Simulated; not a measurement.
Varying the input for YAlGe

All trials start from this input:

```yaml
crystal:
  lattice:
    - [2.0252, -5.22, 0.0]
    - [2.0252, 5.22, 0.0]
    - [0.0, 0.0, 5.7646]
  atoms:
    - { symbol: "Y", position: [0.6901, 0.3099, 0.75] }
    - { symbol: "Y", position: [0.3099, 0.6901, 0.25] }
    - { symbol: Al, position: [0.0, 0.0, 0.5] }
    - { symbol: Al, position: [0.0, 0.0, 0.0] }
    - { symbol: Ge, position: [0.3942, 0.6058, 0.75] }
    - { symbol: Ge, position: [0.6058, 0.3942, 0.25] }
basis:
  ecutwfc: 420
kpoints:
  mp_grid: { grid: [4, 4, 4] }
hamiltonian:
  xc: pbe
scf:
  occupations: { method: gaussian, width: 0.1 }
output:
  forces: true
  stress: true
  eigenvalues: true
```

Command:

```bash
dft run input.yaml --threads 1 --pin off --max-ram 1331MiB --backend cpu --events-out ev --progress --plain --runs-dir out
```

The run converges in 6 SCF iterations on 21 irreducible k-points: pressure 0.70 GPa, largest force 0.077 eV/Å, no gap.

These settings were drawn at random to show what each does; none of the numbers is a converged property of the crystal. Each trial's input is given as a difference from the reference's; energies are extrapolated to zero smearing where there is one, and pressure is positive in compression.

**Question.** Trial 1:

```diff
 kpoints:
-  mp_grid: { grid: [4, 4, 4] }
+  mp_grid: { grid: [4, 4, 2] }
```

What happens?

**Answer.** The run converges in 6 SCF iterations on 14 irreducible k-points: energy 6.78 meV per atom below the reference, pressure 0.39 GPa, largest force 0.155 eV/Å, no gap.

Timing: of two timed runs behind this (PBE single point; inputs of 6 atoms), the shorter needed 2.9 s of wall time and the longer 3.8 s, on one thread (processor not recorded). The program was a development build.
